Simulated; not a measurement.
W: the change of pressure with volume scale

All results are calculated. Periodic Kohn-Sham DFT of a crystal at fixed atoms, scaled to volume_scale times the given cell; pressure positive in compression, energy less spherical unpolarised free atoms, largest_vzz the field gradient of largest size among the nuclei.

The cell before it is scaled or strained (space group Fm-3m, No. 225):
```
CELL_PARAMETERS angstrom
0.00000 2.03000 2.03000
2.03000 0.00000 2.03000
2.03000 2.03000 0.00000
ATOMIC_POSITIONS crystal
W 0.00000 0.00000 0.00000
```

Settings of every row: method frozen-core PAW; functional PBE; relativity scalar; k mesh 14x14x14; filling fermi-dirac; smearing width 0.05 eV; wave cutoff 420 eV; paw set soft_2.

Atom start moment: 0 on all atoms.

Limits: no spin-orbit coupling on heavy atoms.

| row | volume scale | V (Å³/atom) | pressure (GPa) |
| --- | --- | --- | --- |
| 1 | 0.94 | 15.727 | 13.966 |
| 2 | 0.96 | 16.062 | 7.104 |
| 3 | 0.98 | 16.396 | 0.914 |
| 4 | 0.99 | 16.564 | ? |
| 5 | 1.01 | 16.898 | -7.251 |
| 6 | 1.02 | 17.065 | -9.699 |
| 7 | 1.04 | 17.4 | -14.22 |
| 8 | 1.06 | 17.735 | -18.281 |

Question: what pressure should row 4 give?

Worked fit of pressure. Take u = (V_r/V)^(2/3) − 1 with V_r = 16.898 Å³ an atom, which is twice the finite (Eulerian) strain; such expansions in the strain, on which the Birch-Murnaghan equation of state is built, carry the rest volume and the bulk modulus. The shown rows have u = 0.04904, 0.0344, 0.02031, 0, -0.00653, -0.01933, -0.03172. Least squares give pressure = −7.2537 + 381.006 × u + 1054.29 × u² GPa; a straight line predicts inner rows, each left out in turn, worse (root mean square 0.59 against 0.0055 GPa). The rows lie off it by 0.000, 0.003, -0.005, 0.003, -0.002, 0.005, -0.003 (root mean square 0.0034 GPa). The pressure vanishes at u = 0.0181, or V = 16.45 Å³ an atom, and there the bulk modulus at fixed shape and fractions is B = −V dP/dV = (2/3)(1 + u) dP/du = 285 GPa. The withheld row has u = 0.0134, so the fit gives −7.2537 + 381.006 × (0.0134) + 1054.29 × (0.0134)² = -1.959 GPa.

The calculation gave -1.95 GPa. The fit lies 0.009 GPa (0.028 % of the column's range) below it; its largest miss of a shown row is 0.005 GPa.

Cost: 8 timed runs behind this needed 1.4 to 3.2 s of wall time each (median 2.2 s), on one thread of Arm Neoverse V1 or Intel Xeon 6975P-C (Granite Rapids). Launch command: `dft run input.yaml --threads 1 --pin off --max-ram 3072MiB --backend cpu --events-out ev --progress --plain --runs-dir out`. The hosts were shared, and the program was a development build.
